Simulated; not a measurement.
A run of the program is set up as follows.

The input input.yaml:

```yaml
crystal:
  lattice:
    - [-2.0127148974, 2.0127148974, 5.4756243684]
    - [2.0127148974, -2.0127148974, 5.4756243684]
    - [2.0127148974, 2.0127148974, -5.4756243684]
  atoms:
    - { symbol: La, position: [0.0, 0.0, 0.0] }
    - { symbol: Ru, position: [0.25, 0.75, 0.5] }
    - { symbol: Ru, position: [0.75, 0.25, 0.5] }
    - { symbol: P, position: [0.35491024, 0.35491024, 0.0] }
    - { symbol: P, position: [0.64508976, 0.64508976, 0.0] }
hamiltonian:
  xc: pbesol
  pseudopotentials: { kind: paw }
kpoints:
  mp_grid: { grid: [9, 9, 9] }
scf:
  occupations: { method: fermi_dirac, width: 0.05 }
output:
  forces: true
  stress: true
  eigenvalues: true
  write_density: true
  write_potential: true
  elf: true
  volumetric_format: npy
relax:
  f_tol: 0.01
  max_steps: 40
  cell: { stress_tol: 0.05, p_target: 2.0 }
```

Potentials or basis: built-in PAW.

The run is started by

```console
$ dft run input.yaml --threads 2 --pin off --max-ram 5632MiB --backend cpu --events-out ev --progress --plain --runs-dir out
```

(1) What does it give for the space group after relaxing (to 0.05 Å)?

(2) What does it give for the relaxed volume?

## Answers

(1) I4/mmm (No. 139).

(2) 16.72 Å³/atom.

Caveat: the PAW data sets come from PBE, with cores solved anew for the run's functional, which leaves a small shift of forces and pressure.
